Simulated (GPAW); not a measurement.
Runs of GPAW 26.7.0 on YSb. Symmetry: Fm-3m, No. 225, cubic system. Conventional cell: a = 6.190 Å, b = 6.190 Å, c = 6.190 Å, α = 90.00°, β = 90.00°, γ = 90.00°. Sb (site symmetry m-3m) has 6 Y at 3.10 Å as nearest neighbours. Around Y (site symmetry m-3m) lie 6 Sb at 3.10 Å. 

| task | level | potentials or basis | spin | cell | k mesh | band path | band points | eigensolver | optimizer | fmax | gap on the mesh (eV) | pressure (GPa) | relaxed volume (Å³/atom) |
| --- | --- | --- | --- | --- | --- | --- | --- | --- | --- | --- | --- | --- | --- |
| band structure | revPBE | the program's PAW data sets (release 1.2.1) made for this functional, pw | off | as given | 8 × 8 × 8 | GXWKGLUWLK,UX | 60 | - | - | - | - | (a) | - |
| band structure | BLYP | PAW data sets generated in the run's folder for this functional, pw | off | as given | 8 × 8 × 8 | GXWKGLUWLK,UX | 100 | davidson | - | - | - | 3.2 | - |
| relaxation of cell and atoms | BLYP | PAW data sets generated in the run's folder for this functional, pw | off | relaxed | 8 × 8 × 8 | - | - | davidson | BFGS | 0.05 eV/Å | none | 0.1 | 31.20 |
| band structure | r2SCAN | GPAW PAW data sets (gpaw-data 1.2.1), pw | SOC, no magnetisation | as given | 6 × 6 × 6 | GXWKGLUWLK,UX | 60 | - | - | - | - | 0.5 | - |
| relaxation of cell and atoms | revPBE | the program's PAW data sets (release 1.2.1) made for this functional, pw | off | relaxed | 8 × 8 × 8 | - | - | - | LBFGS | 0.05 eV/Å | none | 0.0 | (b) |

Alike in all rows: cutoff (eV) 600; smearing fermi-dirac 0.05 eV.

Problem. Estimate the missing entries.

Solution. (a) 1.5; (b) 30.36.

Caveats: spin-orbit coupling is left out, which moves the levels of the heavy elements (some runs); the real-space grid changes only in steps as the cell moves (some runs); spin-orbit coupling was added after a scalar SCF, so levels and gaps hold it while energy, forces, pressure and moments don't (some runs); this program's spin-orbit splittings come out too wide for heavy elements (some runs); the PAW data sets were made with another functional, which shifts forces and pressure a little (some runs).

A k mesh can miss the band edges, and rows without SOC leave out spin-orbit coupling on Sb, Y.

A gap of «none» marks a metal or a gap under the smearing width.

Runs at the PBE level aren't shown here.

Wall time of the runs with 2 atoms in the input: revPBE band structure, 34 s; revPBE cell relaxation, 40 s; BLYP cell relaxation, 52 s; BLYP band structure, 57 s; r2SCAN band structure, 92 s. They ran on one thread of Intel Xeon Platinum 8488C (Sapphire Rapids). The times give a sense of scale, and aren't a controlled comparison. The hosts were shared with other jobs.
